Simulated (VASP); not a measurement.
# TaC (Fm-3m) in VASP: settings compared, part 2 of 2

VASP 6.6.1.

**4. Optical spectrum, LDA**

INCAR

```
PREC = Accurate
ENCUT = 520
EDIFF = 1E-6
ISMEAR = 0
SIGMA = 0.02
LREAL = False
LASPH = True
NELM = 100
ALGO = Fast
ISIF = 2
LWAVE = False
LCHARG = False
LOPTICS = True
NBANDS = 40
NEDOS = 2000
CSHIFT = 0.1
```

KPOINTS

```
Automatic mesh
0
Gamma
  10 10 10
```

POSCAR

```
TaC
1.0
    0.0000000000      2.2230000000      2.2230000000
    2.2230000000      0.0000000000      2.2230000000
    2.2230000000      2.2230000000      0.0000000000
Ta C
1 1
Direct
    0.0000000000      0.0000000000      0.0000000000
    0.5000000000      0.5000000000      0.5000000000
```

Potentials or basis: VASP PAW LDA potentials, release 64 (Ta_pv, C).

Launch:

```sh
cat potpaw_LDA.64/Ta_pv/POTCAR potpaw_LDA.64/C/POTCAR > POTCAR
mpirun -np 1 vasp_std > vasp.out
```

OUTCAR:

```text
PREC = Accurate
   ENCUT = 520
   EDIFF = 1E-6
   ISMEAR = 0
   LREAL = False
   LASPH = True
   NELM = 100
   ISIF = 2

 ion  position               nearest neighbor table
   1  0.000  0.000  0.000-   2 2.22   2 2.22   2 2.22   2 2.22   2 2.22   2 2.22
   2  0.500  0.500  0.500-   1 2.22   1 2.22   1 2.22   1 2.22   1 2.22   1 2.22

  LATTYP: Found a face centered cubic cell.
 ALAT       =     4.4460000000

  Lattice vectors:

 A1 = (   0.0000000000,   2.2230000000,   2.2230000000)
 A2 = (   2.2230000000,   0.0000000000,   2.2230000000)
 A3 = (   2.2230000000,   2.2230000000,   0.0000000000)

Analysis of symmetry for initial positions (statically):
[... 757 lines left out ...]
     2.39016     6.80325     6.80325     6.80325    -0.00000    -0.00000     0.00000
     3.58525     9.84793     9.84793     9.84793    -0.00000    -0.00000     0.00000
     4.78033    14.83702    14.83702    14.83702    -0.00000     0.00000    -0.00000
     5.97541     9.34435     9.34435     9.34435     0.00000     0.00000    -0.00000
[... 92 lines left out ...]
   117.11805     0.00016     0.00016     0.00016     0.00000    -0.00000     0.00000
   118.31314     0.00016     0.00016     0.00016     0.00000    -0.00000     0.00000

  frequency dependent      REAL DIELECTRIC FUNCTION (independent particle, no local field effects) density-density
     E(ev)        X           Y           Z          XY          YZ          ZX
  --------------------------------------------------------------------------------------------------------------
     0.00000    21.87008    21.87008    21.87008    -0.00000    -0.00000     0.00000
     1.19508    11.29270    11.29270    11.29270     0.00000    -0.00000     0.00000
     2.39016     9.01435     9.01435     9.01435     0.00000     0.00000    -0.00000
     3.58525    12.79303    12.79303    12.79303     0.00000     0.00000    -0.00000
     4.78033    10.64663    10.64663    10.64663     0.00000     0.00000    -0.00000
     5.97541     0.70383     0.70383     0.70383     0.00000     0.00000     0.00000
[... 92 lines left out ...]
   117.11805     0.91555     0.91555     0.91555     0.00000    -0.00000     0.00000
   118.31314     0.91743     0.91743     0.91743     0.00000    -0.00000     0.00000

  frequency dependent IMAGINARY DIELECTRIC FUNCTION (independent particle, no local field effects) current-current
     E(ev)      X         Y         Z        XY        YZ        ZX
  --------------------------------------------------------------------------------------------------------------
     0.00000    69.81954    69.81954    69.81954    -0.00000    -0.00000    -0.00000
     1.19508    31.17010    31.17010    31.17010    -0.00000    -0.00000    -0.00000
     2.39016     7.46815     7.46815     7.46815    -0.00000    -0.00000     0.00000
     3.58525    10.50412    10.50412    10.50412    -0.00000    -0.00000     0.00000
     4.78033    15.23292    15.23292    15.23292    -0.00000    -0.00000     0.00000
     5.97541     9.33318     9.33318     9.33318    -0.00000    -0.00000     0.00000
[... 92 lines left out ...]
   117.11805     0.00002     0.00002     0.00002     0.00000    -0.00000    -0.00000
   118.31314     0.00002     0.00002     0.00002     0.00000    -0.00000    -0.00000

  frequency dependent      REAL DIELECTRIC FUNCTION (independent particle, no local field effects) current-current
     E(ev)        X           Y           Z          XY          YZ          ZX
  --------------------------------------------------------------------------------------------------------------
     0.00000    21.52091    21.52091    21.52091    -0.00000    -0.00000    -0.00000
     1.19508     6.31388     6.31388     6.31388     0.00000     0.00000    -0.00000
     2.39016     8.48446     8.48446     8.48446     0.00000     0.00000     0.00000
     3.58525    12.24006    12.24006    12.24006     0.00000    -0.00000     0.00000
     4.78033    10.02208    10.02208    10.02208     0.00000    -0.00000     0.00000
     5.97541     0.40099     0.40099     0.40099    -0.00000    -0.00000     0.00000
[... 92 lines left out ...]
   117.11805     0.91556     0.91556     0.91556    -0.00000     0.00000    -0.00000
   118.31314     0.91745     0.91745     0.91745    -0.00000     0.00000    -0.00000
```

OSZICAR:

```text
N       E                     dE             d eps       ncg     rms          rms(c)
DAV:   1     0.115094794496E+03    0.11509E+03   -0.50698E+03  3768   0.366E+02
DAV:   2    -0.221889825631E+02   -0.13728E+03   -0.12709E+03  4208   0.156E+02
DAV:   3    -0.277685076117E+02   -0.55795E+01   -0.55285E+01  4528   0.284E+01
DAV:   4    -0.277771224270E+02   -0.86148E-02   -0.86144E-02  4256   0.107E+00
DAV:   5    -0.277771268178E+02   -0.43909E-05   -0.43911E-05  4384   0.250E-02    0.247E+01
RMM:   6    -0.244354642987E+02    0.33417E+01   -0.17966E-01  4360   0.143E+00    0.961E+00
RMM:   7    -0.243292750648E+02    0.10619E+00   -0.68566E-03  4550   0.270E-01    0.577E+00
RMM:   8    -0.242940634348E+02    0.35212E-01   -0.89144E-03  4536   0.299E-01    0.285E-01
RMM:   9    -0.242937030859E+02    0.36035E-03   -0.31433E-04  4857   0.723E-02    0.144E-01
RMM:  10    -0.242936224278E+02    0.80658E-04   -0.46893E-05  4908   0.297E-02    0.318E-02
RMM:  11    -0.242936204376E+02    0.19902E-05   -0.35514E-06  4802   0.788E-03    0.151E-02
RMM:  12    -0.242936183574E+02    0.20803E-05   -0.13832E-07  3911   0.142E-03    0.350E-03
RMM:  13    -0.242936182356E+02    0.12180E-06   -0.10753E-08  3147   0.369E-04
   1 F= -.24293618E+02 E0= -.24293532E+02  d E =-.171604E-03
 imaginary and real dielectric function
```

stdout:

```text
POSCAR found type information on POSCAR TaC
 POSCAR found :  2 types and       2 ions
 scaLAPACK will be used
 LDA part: xc-table for (Slater(with rela. corr.)+CA(PZ))
 , standard interpolation
 POSCAR, INCAR and KPOINTS ok, starting setup
 FFT: planning ... GRIDC
 FFT: planning ... GRID_SOFT
 FFT: planning ... GRID
 WAVECAR not read
 entering main loop
 optical routines
 imaginary and real dielectric function
 recalculating local potential from charge density
 direction            1
 direction            2
 direction            3
```

Wall time 42 s (1 thread of AMD EPYC 7R43 (Zen 3), shared host); peak memory 0.13 GiB.

What came out:

| Quantity | Value |
| --- | --- |
| Free energy | -24.2936 eV |
| Pressure | -5.9 GPa |
| Band gap on the k mesh | none (metal or under the smearing width) |

Dielectric function (mean over the directions given):
```
energy (eV)  real part  imaginary part
       0.30      22.59            0.54
       0.78      29.45            5.34
       1.25       2.64           24.14
       1.79      18.49           11.32
       2.27       9.94           10.55
       2.81       7.15            6.93
       3.29      14.38            8.98
       3.82      10.53            8.33
       4.30      11.47           15.99
       4.78      10.65           14.84
       5.32       4.19           17.67
       5.80      -0.29           10.73
       6.33      -0.40            7.75
       6.81       2.91            8.98
       7.35      -0.05            9.44
       7.83       0.12            6.22
       8.31       0.57            5.71
       8.84      -2.68            9.07
       9.32      -1.67            4.56
       9.86      -0.38            5.79
      10.34      -2.28            4.98
      10.88      -2.21            5.79
      11.35       0.69            5.00
      11.89      -1.13            5.15
      12.37      -2.00            4.65
      12.85      -2.48            3.09
      13.38      -1.91            3.07
      13.86      -1.86            3.12
      14.40      -1.54            2.02
      14.88      -1.73            1.82
      15.42      -1.48            1.51
      15.89      -1.38            0.86
      16.37      -0.68            1.05
      16.91      -0.55            1.07
      17.39      -0.43            1.03
      17.93       0.00            1.20
      18.40      -0.15            1.13
      18.94      -0.16            1.11
      19.42      -0.55            0.96
      19.96      -0.09            0.94
```

Caveat: spectra need much finer meshes, so this one isn't converged; independent-particle spectra lack excitons; the intraband (Drude) part of a metal's response may be missing.
